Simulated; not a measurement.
# A run on InGaP2 that went wrong

Intended: InGaP2, PBEsol, plane waves and PAW. The input:

```yaml
crystal:
  lattice:
    - [2.0273717651, 1.1705036343, 6.6343427726]
    - [-2.0273717651, 1.1705036343, 6.6343427726]
    - [0.0, -2.3410072687, 6.6343427726]
  atoms:
    - { symbol: In, position: [0.500247, 0.500247, 0.500247] }
    - { symbol: Ga, position: [0.000219, 0.000219, 0.000219] }
    - { symbol: P, position: [0.119575, 0.119575, 0.119575] }
    - { symbol: P, position: [0.629958, 0.629958, 0.629958] }
basis:
  ecutwfc: 420
kpoints:
  mp_grid: { grid: [12, 12, 12] }
hamiltonian:
  xc: pbesol
scf:
  occupations: { method: gaussian, width: 0.02 }
  max_iter: 12
  convergence: { dr2_threshold: "1e-19 eV" }
output:
  forces: true
  stress: true
  eigenvalues: true
```

Command:

```bash
dft run input.yaml --threads 1 --pin off --max-ram 2560MiB --backend cpu --events-out ev --progress --plain --runs-dir out
```

From the log (HF is the Harris–Foulkes energy, dr2 the density residual in eV):

```text
basis.fft_grid_basis auto: the FFT boxes are laid along the combinations [[1, 0, -1], [0, 1, -1], [0, 0, 1]] of the cell's own vectors, 4.055, 4.055 and 7.035 Å long. The dense box has 30×30×48 points. Along the cell's own vectors, as sized, it would have 48×48×48, 2.56 times as many. Of the 6 symmetry operations that the crystal satisfies within crystal.symmetry.tolerance (time reversal apart …
Pseudopotential: In, paw, valence charge 13, recommended cutoff 420 eV (normal)
Pseudopotential: Ga, paw, valence charge 13, recommended cutoff 420 eV (normal)
Pseudopotential: P, paw, valence charge 5, recommended cutoff 420 eV (normal)
Crystal: 4 atoms, lattice volume = 94.462 Å³
Basis set: ecut = 420 eV, 1853 PW (Γ), FFT grids on a1−a3, a2−a3, a3, exchange–correlation on 60×60×96 points (8 copies of the dense FFT grid, shifted against one another)
Bands: 22, of which v1, the nominal top of the filled ones, is band 18 counted from 1 (17 counted from 0)
Symmetry: 6 space group operations
Space group: R3m (ITA 160), of the structure as read, at distance tolerance 4.6e-5 Å
k-points: 189 of 1728 (time reversal used)
PAW frozen core: In, regenerated for the run's functional, and the local potential with it (the file was generated under x = pbe(κ = 0.804, μ = 0.2195), c = pbe(β = 0.0667))
PAW frozen core: Ga, regenerated for the run's functional, and the local potential with it (the file was generated under x = pbe(κ = 0.804, μ = 0.2195), c = pbe(β = 0.0667))
PAW frozen core: P, regenerated for the run's functional, and the local potential with it (the file was generated under x = pbe(κ = 0.804, μ = 0.2195), c = pbe(β = 0.0667))
Initial density: superposition of atomic densities, corrected by the library's trained network
SCF iter   1: HF=-10749.765318 eV  Δρ=4.99e-3  dr2=4.16e-2
SCF iter   2: HF=-10749.750806 eV  Δρ=2.26e-3  dr2=7.48e-3
SCF iter   3: HF=-10749.749241 eV  Δρ=7.14e-4  dr2=5.54e-4
SCF iter   4: HF=-10749.749187 eV  Δρ=3.30e-4  dr2=1.70e-4
   ...
SCF iter  10: HF=-10749.749250 eV  Δρ=1.71e-7  dr2=5.39e-11
SCF iter  11: HF=-10749.749250 eV  Δρ=5.00e-8  dr2=3.15e-12
SCF iter  12: HF=-10749.749250 eV  Δρ=1.43e-8  dr2=3.00e-13
Error: did not converge after 12 iterations: dr2 = 3.00e-13 (threshold 1.00e-19), under the density mixer `msr1`, which `scf.mixing.algorithm: auto` chose by the deck's other keys (type `scf.mixing.algorithm: msr1` to keep it); raise `scf.max_iter`, which need not help a stalled SCF …
```

Problem. Why did this happen?

Solution. The fault is an SCF threshold too tight for the iterations allowed. The residual can't fall so far within the iterations allowed. The cure is the default threshold.

Fix:

```diff
 scf:
-  max_iter: 12
-  convergence: { dr2_threshold: "1e-19 eV" }
```

The mended run converges, with a largest force of 0.057 eV/Å, a gap on the mesh of 0.48 eV.

Time of the mended run: 27 s on 1 thread of Intel(R) Xeon(R) 6975P-C (Granite Rapids) (shared host), peak memory 0.61 GiB.